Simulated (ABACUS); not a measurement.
Crystal: CsH.

```
Cs H
1.0
     0.00000    3.18800    3.18800
     3.18800    0.00000    3.18800
     3.18800    3.18800    0.00000
Cs H
1 1
Direct
  0.00000 0.00000 0.00000
  0.50000 0.50000 0.50000
```

```yaml
Program: ABACUS 3.10.1
Task: single point
Functional: PBEsol
Potentials_or_basis: PseudoDojo NC SR 0.4.1 PBEsol standard
Cutoff: 993 eV
Density_cutoff: 3973 eV
Basis: plane waves
k_mesh: 7 × 7 × 7
Occupations: fermi-dirac, width 0.05 eV
Spin: no spin polarisation
```

On this cell: pressure -0.5 GPa; largest force zero by symmetry; band gap on the k mesh 2.41 eV, direct.

The same run follows on a disturbed copy (atoms moved at random, drawn with an rms of 0.05 Å):

```
Cs H
1.0
     0.00000    3.18800    3.18800
     3.18800    0.00000    3.18800
     3.18800    3.18800    0.00000
Cs H
1 1
Direct
  0.00209 0.00962 0.00221
  0.50240 0.49244 0.50701
```

**Question.** What changes?

**Answer.** The energy moves by +0.6 meV/atom; pressure -0.5 GPa; largest force 0.032 eV/Å; band gap on the k mesh 2.41 eV, direct.

Forces in eV/Å, atoms in the order of the input:
```
Cs  -0.019  0.008 -0.025
H    0.019 -0.008  0.025
```

Caveats: spin-orbit coupling is left out, which moves the levels of the heavy elements; an odd mesh through Γ misses points on the zone boundary, where band edges often lie.

Time and hardware: of two timed runs behind this (PBEsol single point; inputs of 2 atoms), the shorter took 8.8 s of wall time and the longer 60 s, on 4 MPI ranks of Intel Xeon Platinum 8259CL (Skylake/Cascade Lake). Launch command: `OMP_NUM_THREADS=1 mpirun -np 4 abacus > log`. The hosts were shared with other jobs.
